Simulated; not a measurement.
# Step by step: GdSe, relaxation of cell and atoms

All numbers below come from DFT, PBE, PAW with the program's default frozen-core files, scalar-relativistic.

Command: `dft run input.yaml --threads 1 --pin off --max-ram 3072MiB --backend cpu --events-out ev --progress --plain --runs-dir out` The run took about 19 s on 1 thread of a shared machine.

```yaml
crystal:
  lattice:
    - [0.0, 2.8265957167, 2.8265957167]
    - [2.8265957167, 0.0, 2.8265957167]
    - [2.8265957167, 2.8265957167, 0.0]
  atoms:
    - { symbol: Gd, position: [0.0, 0.0, 0.0], spin: 7.0 }
    - { symbol: Se, position: [0.5, 0.5, 0.5] }
magnetization:
  spin_polarized: true
kpoints:
  mp_grid: { grid: [10, 10, 10] }
scf:
  occupations: { method: fermi_dirac, width: 0.05 }
hamiltonian:
  xc: pbe
  pseudopotentials: { kind: paw }
output:
  forces: true
  stress: true
  efg: { contact_densities: true }
relax:
  f_tol: 0.005
  max_steps: 80
  cell: {}
```

Where the f shell is localised, expect the real compound to differ from this run without U.

No spin–orbit coupling, which matters for the heavy atoms here.

The run is spin-polarised from parallel moments and ends with 6.76 μB in the cell; other orders may lie lower.

The geometry is COD entry 9008640, unchecked; take it as a test cell. The listed cell was then made from it by scaling, straining or moving an atom.

The cutoff is 420 eV; energies and pressures of the walk include the program's estimate of the Pulay term.

Each frame lists the cell vectors (Å), then Cartesian positions (Å); symmetry keeps all forces zero. Free energies count from the first step, -14804.9013 eV.

The walk took 5 evaluations in all; steps that aren't listed are left out.

Step 1: E = 0.0 meV, P = 9.21 GPa

```
cell 0.0000 2.8266 2.8266 2.8266 0.0000 2.8266 2.8266 2.8266 0.0000
Gd    0.0000    0.0000    0.0000
Se    2.8266    2.8266    2.8266
```

Step 2:

```
cell 0.0000 2.9644 2.9644 2.9644 0.0000 2.9644 2.9644 2.9644 0.0000
Gd    0.0000    0.0000    0.0000
Se    2.9644    2.9644    2.9644
```

Step 3: E = -130.5 meV, P = -0.43 GPa

```
cell 0.0000 2.9346 2.9346 2.9346 0.0000 2.9346 2.9346 2.9346 0.0000
Gd    0.0000    0.0000    0.0000
Se    2.9346    2.9346    2.9346
```

Q: Give the energy, pressure of step 2.

A: E = -116.8 meV, P = -2.31 GPa
```
Gd    0.0000    0.0000    0.0000
Se    2.9644    2.9644    2.9644
```

Q: How does the relaxation end?

A: It converges, with a = 5.857 Å, b = 5.857 Å, c = 5.857 Å, α = 90.00°, β = 90.00°, γ = 90.00° (conventional cell, space group Fm-3m). The last solve (on a basis chosen afresh for the final cell, so its energy is not quite comparable) gives E = -131.9 meV, P = -0.01 GPa:
```
cell 0.0000 2.9287 2.9287 2.9287 0.0000 2.9287 2.9287 2.9287 0.0000
Gd    0.0000    0.0000    0.0000
Se    2.9287    2.9287    2.9287
```
